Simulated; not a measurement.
**SrGaSiH: energy and pressure over a range of volumes**

The task here is to estimate one member of a computed series from the others.

Program: an electronic-structure code. Level of theory: DFT PBEsol, scalar-relativistic. These are calculated values, not measurements.

### The starting structure

It takes space group P3m1 (No. 156, trigonal). The conventional cell has a = 4.188 Å, b = 4.188 Å, c = 5.003 Å, α = 90.00°, β = 90.00°, γ = 120.00°. Sr (site symmetry 3m) is surrounded by 3 H at 2.47 Å. Ga (site symmetry 3m) has 1 H at 1.77 Å and 3 Si at 2.47 Å in its first shell of neighbours. Si (site symmetry 3m) has 3 Ga at 2.47 Å in its first shell of neighbours. Around H (site symmetry 3m) lie 1 Ga at 1.77 Å and 3 Sr at 2.47 Å.

Structure file:

```cif
data_structure
_symmetry_space_group_name_H-M 'P3m1'
_symmetry_Int_Tables_number 156
_cell_length_a 4.1881
_cell_length_b 4.1881
_cell_length_c 5.0025
_cell_angle_alpha 90.000
_cell_angle_beta 90.000
_cell_angle_gamma 120.000
_cell_volume 75.99
loop_
_atom_site_label
_atom_site_type_symbol
_atom_site_symmetry_multiplicity
_atom_site_Wyckoff_symbol
_atom_site_fract_x
_atom_site_fract_y
_atom_site_fract_z
_atom_site_occupancy
Sr1 Sr 1 a 0.00000 0.00000 0.00000 1
Ga1 Ga 1 c 0.66667 0.33333 0.54940 1
Si1 Si 1 b 0.33333 0.66667 0.44440 1
H1 H 1 c 0.66667 0.33333 0.90310 1
```

The file gives the conventional cell by its symmetry; the runs use the cell typed in the input.

Atoms are numbered in the order of the input: Sr1, Ga2, Si3, H4.

The first run:

Input file input.yaml:

```yaml
crystal:
  lattice:
    - [4.1026041605, 0.0, 0.0]
    - [-2.0513020802, 3.5529594246, 0.0]
    - [0.0, 0.0, 4.9003795089]
  atoms:
    - { symbol: Sr, position: [0.0, 0.0, 0.0] }
    - { symbol: Ga, position: [0.6666666667, 0.3333333333, 0.5494] }
    - { symbol: Si, position: [0.3333333333, 0.6666666667, 0.4444] }
    - { symbol: H, position: [0.6666666667, 0.3333333333, 0.9031] }
kpoints:
  mp_grid: { grid: [7, 7, 5] }
  band_path:
    path:
      - [0.0, 0.0, 0.0]
      - [0.5, 0.0, 0.0]
      - [0.3333333333, 0.3333333333, 0.0]
      - [0.0, 0.0, 0.0]
      - [0.0, 0.0, 0.5]
      - [0.5, 0.0, 0.5]
      - [0.3333333333, 0.3333333333, 0.5]
      - [0.0, 0.0, 0.5]
      - [0.5, 0.0, 0.5]
    npoints: 5
scf:
  occupations: { method: fermi_dirac, width: 0.02 }
hamiltonian:
  xc: pbesol
  pseudopotentials: { kind: all_electron, lapw: { basis_error: 0.0005 } }
output:
  forces: true
  stress: true
  eigenvalues: true
```

On the command line:

```console
$ dft run input.yaml --threads 1 --pin off --max-ram 4096MiB --backend cpu --events-out ev --progress --plain --runs-dir out
```

Steps of the session up to this table: Volume × 0.94, LAPW; Volume × 0.94, PAW; Volume × 0.94, crystal datasets; Volume × 0.98, LAPW; Volume × 0.98, PAW; Volume × 0.98, crystal datasets; Volume × 1.01, LAPW; Volume × 1.01, PAW; Volume × 1.01, crystal datasets; Volume × 1.04, LAPW; Volume × 1.04, PAW; Volume × 1.04, crystal datasets.

One table of the session follows, with a row left open; its other results are not shown here.

| method | volume (Å³/atom) | pressure (GPa) | gap on the k mesh (eV) | largest force (eV/Å) |
| --- | --- | --- | --- | --- |
| LAPW | 17.857 | 1.30 | 0.63 | 0.111 |
| LAPW | 18.617 | -1.28 | 0.65 | 0.030 |
| LAPW | 19.187 | -2.87 | 0.67 | 0.038 |
| LAPW | 19.757 | -4.21 | 0.68 | 0.089 |
| PAW | 17.857 | 1.31 | 0.63 | 0.112 |
| PAW | 18.617 | -1.27 | 0.65 | 0.031 |
| PAW | 19.187 | -2.86 | 0.67 | 0.039 |
| PAW | 19.757 | ? | ? | ? |
| crystal datasets | 17.857 | 1.30 | 0.63 | 0.111 |
| crystal datasets | 18.617 | -1.28 | 0.65 | 0.030 |
| crystal datasets | 19.187 | -2.87 | 0.67 | 0.038 |
| crystal datasets | 19.757 | -4.21 | 0.68 | 0.089 |

Q: Estimate the row for PAW, 19.757 from the others.

**Answer.** pressure (GPa): -4.21; gap on the k mesh (eV): 0.68; largest force (eV/Å): 0.088.

Caveats from the session: Shape and positions are held, so a fully relaxed modulus can be lower. Warnings in the runs' records: gradients without spin orbit, crystal datasets made.

Timing: 12 timed runs behind this (inputs of 4 atoms) took 7.8 s to 1.7 min of wall time each (median 21 s), on one thread of AMD EPYC 7R43 (Zen 3). The hosts were shared, so the times are rough. The program was a development build.
